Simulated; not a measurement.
Take a crystal in which Ti has been replaced by Hf on all its sites, with the cell rescaled by a rough guess (in some cases also distorted within its space group) and nothing relaxed:

```xyz
5
Lattice="-1.4872 1.4872 6.5193 1.4872 -1.4872 6.5193 1.4872 1.4872 -6.5193" Properties=species:S:1:pos:R:3 pbc="T T T"
Hf    0.0000    0.0000    8.6012
Hf    0.0000    0.0000    4.4373
H     0.0000    0.0000    2.4269
H     0.0000    0.0000   10.6117
Pd    0.0000    0.0000    0.0000
```

Theory: DFT PBE, scalar-relativistic, plane waves, PAW.

Cutoff 420 eV; k points 16×16×16 on the computed 5-atom cell (Γ-centred); Gaussian smearing, width 0.10 eV; no spin polarisation.

Problem. Will this cell want to expand or contract, and how hard?

Solution. The pressure is 9.3 GPa (positive in compression), so the cell would expand.

Problem. Is it a metal on this mesh?

Solution. Yes, a band crosses the Fermi level.

Problem. What is its energy against the elements in their standard states?

Solution. -0.398 eV/atom at this unrelaxed geometry, with the elements in the same functional.

Spin-orbit coupling is left out, which matters for the bands of heavy elements.

Timing: 4 timed runs behind this took 4.1 to 35 s of wall time each, on one thread (processor not recorded). For example: PBE single point, 35 s. The program was a development build.
